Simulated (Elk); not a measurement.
# PtRh (R-3m) in Elk: equation of state, part 2 of 2

Elk 11.2.3 (patched build). The steps go on from the part before.

## 8. Equation of state, PBE

No new run: the results of the series are fitted here.

What came out:

```yaml
Equilibrium_volume: 14.85 Å³/atom
Bulk_modulus_at_fixed_shape_and_positions: 252 GPa
Pressure_derivative_of_the_bulk_modulus: 5.3
```

Energy against volume, from the lowest point:
| volume (Å³/atom) | energy (meV/atom) |
| --- | --- |
| 13.684 | 85.83 |
| 13.975 | 46.28 |
| 14.266 | 19.79 |
| 14.557 | 4.76 |
| 14.848 | 0.00 |
| 15.140 | 4.18 |
| 15.431 | 16.30 |

Caveat: the cell was scaled at fixed shape and fractional positions, which overstates the stiffness of a crystal with free parameters, most of all of layers and chains. Spin-orbit coupling is left out, which matters for the levels of Pt.

Time and hardware: the PBE single point behind this (2 atoms in its input) needed 68 min of wall time on 2 threads of Intel Xeon at 2.5 GHz (Skylake/Cascade Lake). The command was `OMP_NUM_THREADS=2 elk`. The host was shared with other jobs.
